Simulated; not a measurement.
**Nb₂O₅: two-dimensional strain map**

Level of theory: DFT PBEsol, scalar-relativistic, plane waves, PAW. Cutoff 420 eV, Γ-centred 8×8×6 k-points, Gaussian smearing of 0.05 eV. No spin polarisation. Energies are free energies at this smearing, counted from the undisturbed cell; pressure is positive in compression.

Reference structure (relaxed at this level; it needn't be the usual structure):

```yaml
crystal:
  lattice:
    - [2.98075, -2.54495, 0.00800]
    - [2.98075, 2.54495, 0.00800]
    - [-2.68696, 0.00000, 5.07490]
  atoms:
    - { symbol: Nb, position: [0.76627, 0.85137, 0.70738] }
    - { symbol: Nb, position: [0.14863, 0.23373, 0.29262] }
    - { symbol: O, position: [0.72293, 0.27707, 0.50000] }
    - { symbol: O, position: [0.21809, 0.63755, 0.65087] }
    - { symbol: O, position: [0.11214, 0.24251, 0.95965] }
    - { symbol: O, position: [0.75749, 0.88786, 0.04035] }
    - { symbol: O, position: [0.36245, 0.78191, 0.34913] }
```

The cell is strained by p along both x and y and by q along z, fractional coordinates fixed. Points are written (p, q).

Energy above the undisturbed cell in meV/atom (a dash: not computed):

| p \ q | -0.080 | -0.040 | 0.000 | 0.040 | 0.080 |
| --- | --- | --- | --- | --- | --- |
| -0.080 | 659.9 | 413.7 | 273.6 | 215.0 | 217.7 |
| -0.040 | 322.1 | – | 60.7 | – | – |
| 0.000 | 155.6 | – | 0.0 | – | 106.8 |
| 0.080 | 159.1 | – | 172.1 | – | 388.5 |

Pressure in GPa:

```
 p \ q  -0.080  -0.040  0.000  0.040  0.080
-0.080   107.6    77.7   54.2   35.7   21.3
-0.040    64.2       –   21.9      –      –
 0.000    33.5       –    0.0      –  -19.2
 0.080    -3.0       –  -24.2      –  -35.3
```

Gap on the k-mesh in eV:

```csv
p \ q,-0.080,-0.040,0.000,0.040,0.080
-0.080,2.06,2.02,1.59,1.13,0.75
-0.040,2.04,–,1.90,–,–
0.000,1.95,–,1.89,–,1.28
0.080,1.68,–,1.61,–,1.55
```

Cost: 13 of the runs behind this (PBEsol single point; inputs of 7 atoms) took 10 to 21 s of wall time each (median 15 s), on 2 threads of Arm Neoverse V2 or Intel Xeon Platinum 8259CL (Skylake/Cascade Lake). Launch command: `dft run input.yaml --threads 2 --pin off --max-ram 5120MiB --backend cpu --events-out ev --progress --plain --runs-dir out`. The hosts were shared, and the program was a development build.
